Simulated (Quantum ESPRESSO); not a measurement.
SiC (Moissanite 3C) in Quantum ESPRESSO: the effect of strain

SiC (Moissanite 3C):

```xyz
2
Lattice="-0.0436 2.1790 2.1790 2.1790 -0.0436 2.1790 2.1354 2.1354 0.0000" Properties=species:S:1:pos:R:3 pbc="T T T"
Si    0.0000    0.0000    0.0000
C     3.2031    3.2031    3.2685
```

Alike in all runs:

```yaml
Program: Quantum ESPRESSO 7.5
Task: relaxation of the atoms
Functional: PBEsol
Potentials_or_basis: SSSP 1.3 efficiency PBE
Cutoff: 748 eV
Density_cutoff: 5987 eV
k_mesh: 10 × 10 × 10
Occupations: fermi-dirac, width 0.05 eV
Spin: no spin polarisation
Kind_of_strain: shear_xy
Mixing_beta: 0.5
Most_SCF_iterations: 120
SCF_threshold: 4e-10 Ry
Most_ionic_steps: 40
Forc_conv_thr: 0.0004 Ry/bohr
Etot_conv_thr: 1e-05 Ry
```

Each run relaxes the cell or the atoms first.

```tsv
strain	gap on the mesh (eV)
-0.04	0.95
-0.02	1.12
-0.01	1.18
0	?
0.01	1.18
0.02	1.12
0.04	0.95
```

Task: What does the run with strain 0 give?

Result: gap on the mesh 1.24 eV.

Worked out: A parabola through the other rows of the gap on the mesh, of slope 0 eV per unit of strain there, gives 1.19 eV, against the run's 1.24.

Caveats: the relaxation stopped at its first step, so nothing moved (some runs).

A k mesh can miss the band edges.

Runs at the PBE level aren't shown here.

Cost: 7 timed runs behind this (PBEsol relaxation; inputs of 2 atoms) took 10 to 61 s of wall time each (median 59 s), on one thread of Arm Neoverse V1. Launch command: `OMP_NUM_THREADS=1 pw.x -in pw.in > pw.out`. The hosts were shared with other jobs, which can slow a run.
